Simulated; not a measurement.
A plane-wave DFT run (scalar-relativistic PAW potentials unless the input names others): input and command.

```yaml
crystal:
  lattice:
    - [0.0, 2.764768567, 2.764768567]
    - [2.764768567, 0.0, 2.764768567]
    - [2.764768567, 2.764768567, 0.0]
  atoms:
    - { symbol: "Y", position: [0.5, 0.5, 0.5], spin: 2.0 }
    - { symbol: S, position: [0.0, 0.0, 0.0] }
basis:
  ecutwfc: 420
kpoints:
  mp_grid: { grid: [18, 18, 18] }
hamiltonian:
  xc: pbe
scf:
  occupations: { method: gaussian, width: 0.1 }
  max_iter: 50
output:
  forces: true
  eigenvalues: true
  stress: true
```

```bash
dft run input.yaml --threads 1 --pin off --max-ram 2560MiB --backend cpu --events-out ev --progress --plain --runs-dir out
```

Task: What will the program do with this input?

Result: The program refuses it, because of a moment without spin polarisation (crystal.atoms[0].spin: not typed → 2.0). Without that key it is accepted.

Abridged log:
```
Error: inconsistent input (magnetization.spin_polarized): false but per-atom `spin:`, `per_species`, `initial_magnetization`, `magnetic_field`, or `spin_locking` is set
```